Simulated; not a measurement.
# SrN2: energy and pressure over a range of volumes

One table from this session's results is given with a row withheld; the runs are named, their logs left out.

Program: an electronic-structure code. Level of theory: DFT PBEsol, scalar-relativistic. These are calculated values, not measurements.

### Starting point

The structure is tetragonal, space group I4/mmm (No. 139). The conventional cell has a = 3.812 Å, b = 3.812 Å, c = 6.283 Å, α = 90.00°, β = 90.00°, γ = 90.00°. Sr (site symmetry 4/mmm) has 10 N at 2.53 to 2.76 Å in its first shell of neighbours. Around N (site symmetry 4mm) lie 1 N at 1.23 Å.

Coordinates:

```cif
data_structure
_symmetry_space_group_name_H-M 'P 1'
_symmetry_Int_Tables_number 1
_cell_length_a 4.1392
_cell_length_b 4.1392
_cell_length_c 4.1392
_cell_angle_alpha 125.166
_cell_angle_beta 125.166
_cell_angle_gamma 81.263
_cell_volume 45.64
loop_
_atom_site_label
_atom_site_type_symbol
_atom_site_fract_x
_atom_site_fract_y
_atom_site_fract_z
_atom_site_occupancy
Sr1 Sr 0.00000 0.00000 0.00000 1
N1 N 0.40240 0.40240 0.00000 1
N2 N 0.59760 0.59760 0.00000 1
```

Atoms are numbered in the order of the input: Sr1, N2, N3.

Set-up of the first run:

Input file input.yaml:

```yaml
crystal:
  lattice:
    - [-1.8670421439, 1.8670421439, 3.0771738433]
    - [1.8670421439, -1.8670421439, 3.0771738433]
    - [1.8670421439, 1.8670421439, -3.0771738433]
  atoms:
    - { symbol: Sr, position: [0.0, 0.0, 0.0] }
    - { symbol: "N", position: [0.4024, 0.4024, 0.0] }
    - { symbol: "N", position: [0.5976, 0.5976, 0.0] }
kpoints:
  mp_grid: { grid: [11, 11, 11] }
  band_path:
    path:
      - [0.0, 0.0, 0.0]
      - [0.0, 0.0, 0.5]
      - [0.25, 0.25, 0.25]
      - [0.0, 0.5, 0.0]
      - [0.0, 0.0, 0.0]
      - [0.5, 0.5, -0.5]
      - [0.3420331288, 0.6579668712, -0.3420331288]
      - [-0.3420331288, 0.3420331288, 0.3420331288]
      - [0.0, 0.0, 0.0]
    npoints: 5
scf:
  occupations: { method: fermi_dirac, width: 0.01 }
hamiltonian:
  xc: pbesol
  pseudopotentials: { kind: all_electron, lapw: { basis_error: 0.0005 } }
output:
  forces: true
  stress: true
  eigenvalues: true
```

Started as:

```bash
$ dft run input.yaml --threads 1 --pin off --max-ram 4096MiB --backend cpu --events-out ev --progress --plain --runs-dir out
```

Steps of the session up to this table: Volume × 0.94, LAPW; Volume × 0.94, PAW; Volume × 0.94, crystal datasets; Volume × 0.98, LAPW; Volume × 0.98, PAW; Volume × 0.98, crystal datasets; Volume × 1.01, LAPW; Volume × 1.01, PAW; Volume × 1.01, crystal datasets; Volume × 1.04, LAPW; Volume × 1.04, PAW; Volume × 1.04, crystal datasets.

One of the session's tables, all rows but one given; the rest of the session is left out.

```
          method  volume (Å³/atom)  largest force (eV/Å)
            LAPW            14.302                 3.049
            LAPW            14.911                 1.871
            LAPW            15.367                 1.085
            LAPW            15.824                 0.373
             PAW            14.302                 3.012
             PAW            14.911                     ?
             PAW            15.367                 1.055
             PAW            15.824                 0.343
crystal datasets            14.302                 3.050
crystal datasets            14.911                 1.871
crystal datasets            15.367                 1.085
crystal datasets            15.824                 0.373
```

**Question.** Estimate the row for PAW, 14.911.

As computed: largest force (eV/Å): 1.839. In the column «largest force (eV/Å)» it lies between crystal datasets, 15.367 (1.085) and LAPW, 14.911 (1.871).

Limits of these values: Warnings in the runs' records: gradients without spin orbit, crystal datasets made.

Timing: 12 timed runs behind this (inputs of 3 atoms) took 5.3 s to 3.2 min of wall time each (median 52 s), on one thread of Intel Xeon Platinum 8259CL (Skylake/Cascade Lake). The hosts were shared, so the times are rough. The program was a development build.
